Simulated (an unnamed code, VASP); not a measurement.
**Two plane-wave programs on Ti**

```
Ti
1.0
     2.95000    0.00000    0.00000
    -1.47500    2.55477    0.00000
     0.00000    0.00000   26.71500
Ti
6
Direct
  0.66667 0.33333 0.28074
  0.33333 0.66667 0.36844
  0.66667 0.33333 0.45615
  0.33333 0.66667 0.54385
  0.66667 0.33333 0.63156
  0.33333 0.66667 0.71926
```

The slab is cut from a database's or a generator's crystal, which needn't be the stable form of the element.

Alike in both runs: functional PBE; k mesh 10 × 10 × 1; occupations fermi-dirac, width 0.05 eV; no spin polarisation.

|  | VASP | unnamed code |
| --- | --- | --- |
| version | VASP 6.6.1 | unnamed code |
| potentials or method | VASP PAW PBE potentials, release 64 (Ti_sv) | unnamed-code PAW |
| plane-wave cutoff (eV) | 520 | 420 |
| valence electrons in the cell | 72 | 72 |
| task | work function | single point |

```csv
,VASP,unnamed code,unnamed code less VASP
gap on the k mesh at the Fermi level (eV),none,none,-
rms of the force components (eV/Å),0.287,0.285,-0.0016
```

Atom by atom the forces differ by 0.003 eV/Å (rms over components). A gap of «none» marks a metal or a gap that the smearing closes.

Run times:

|  | VASP | unnamed code |
| --- | --- | --- |
| wall time | not given | 3.5 s |
| run on | 1 core | 4 threads |
| processor | Intel Xeon Platinum 8375C (Ice Lake) | Arm Neoverse V2 |
| launch command | `mpirun -np 1 vasp_std > vasp.out` | `dft run input.yaml --threads 4 --pin off --max-ram 11264MiB --backend cpu --events-out ev --progress --plain --runs-dir out` |

Each run was timed once on a shared host, so it is rough. A run may also have computed things that aren't shown. The unnamed code was a development build.
